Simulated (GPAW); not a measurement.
Runs of GPAW 26.7.0 on GaN. Symmetry: P6_3mc, No. 186, hexagonal system. Conventional cell: a = 3.180 Å, b = 3.180 Å, c = 5.166 Å, α = 90.00°, β = 90.00°, γ = 120.00°. Ga (site symmetry 3m) has 4 N at 1.94 to 1.95 Å as nearest neighbours. Around N (site symmetry 3m) lie 4 Ga at 1.94 to 1.95 Å. 

```tsv
task	level	potentials or basis	spin	cell	k mesh	cutoff (eV)	smearing	band path	band points	spin axis theta (degrees)	spin axis phi (degrees)	optimizer	mesh quality	gap on the mesh (eV)	pressure (GPa)	relaxed volume (Å³/atom)	largest force (eV/Å)
band structure	AM05	PAW data sets generated in the run's folder for this functional, pw	SOC, no magnetisation	as given	7 × 7 × 4	800	fermi-dirac 0.05 eV	GMKGALHA,LM,KH	80	54.7	45	-	not flagged	(a)	9.5	-	0.18
relaxation of cell and atoms	RPBE+D4	the program's PAW data sets (release 1.2.1) made for this functional, pw	off	relaxed	7 × 7 × 4	800	fermi-dirac 0.05 eV	-	-	-	-	BFGS	not flagged	1.90	-0.1	(b)	0.03
electron localisation function	revPBE	the program's PAW data sets (release 1.2.1) made for this functional, pw	off	as given	5 × 5 × 3	680	fermi-dirac 0.005 eV	-	-	-	-	-	coarse	2.09	16.4	-	0.18
band structure	TPSS	GPAW PAW data sets (gpaw-data 1.2.1), pw	SOC, no magnetisation	as given	7 × 7 × 4	800	fermi-dirac 0.05 eV	GMKGALHA,LM,KH	100	0	0	-	not flagged	(c)	14.4	-	0.19
relaxation of cell and atoms	TASK	GPAW PAW data sets (gpaw-data 1.2.1), pw	off	relaxed	7 × 7 × 4	800	fermi-dirac 0.05 eV	-	-	-	-	FIRE	not flagged	2.75	0.1	12.01	-
relaxation of cell and atoms	PW91	PAW data sets generated in the run's folder for this functional, pw	off	relaxed	7 × 7 × 4	800	fermi-dirac 0.05 eV	-	-	-	-	BFGS	not flagged	1.64	-0.1	12.08	0.01
relaxation of cell and atoms	BLYP	PAW data sets generated in the run's folder for this functional, pw	off	relaxed to -1 GPa	7 × 7 × 4	800	fermi-dirac 0.05 eV	-	-	-	-	FIRE	not flagged	1.49	-0.8	-	-
```

Task: Estimate the missing entries.

Result: (a) 2.11; (b) 11.69; (c) 1.94.

Caveats: some runs use coarse meshes; the data sets keep Ga 3d, Li 1s and Be 1s frozen, and some such compounds lay over 1.5 % in volume off other programs; the real-space grid changes only in steps as the cell moves (some runs); spin-orbit coupling was added after a scalar SCF, so levels and gaps hold it while energy, forces, pressure and moments don't (some runs); this program's spin-orbit splittings come out too wide for heavy elements (some runs); the PAW data sets were made with another functional, which shifts forces and pressure a little (some runs); the cutoff is short for stress and forces, so pressures can be off by a GPa or more (some runs); so large a pressure means that the cell lies far from this level's equilibrium, or that cutoff or potentials fall short (some runs).

A k mesh can miss the band edges, and rows without SOC leave out spin-orbit coupling on Ga.

Timing: 7 timed runs behind this (inputs of 4 atoms) took 6.3 s to 30 min of wall time each (median 2.3 min), on one thread of Intel Xeon Platinum 8488C (Sapphire Rapids). For example: AM05 band structure, 47 s; PW91 cell relaxation, 99 s; RPBE+D4 cell relaxation, 2.3 min; TPSS band structure, 2.6 min; BLYP cell relaxation, 6 min; TASK cell relaxation, 30 min. Each time covers all that its run computed. The hosts were shared, so the times are rough.
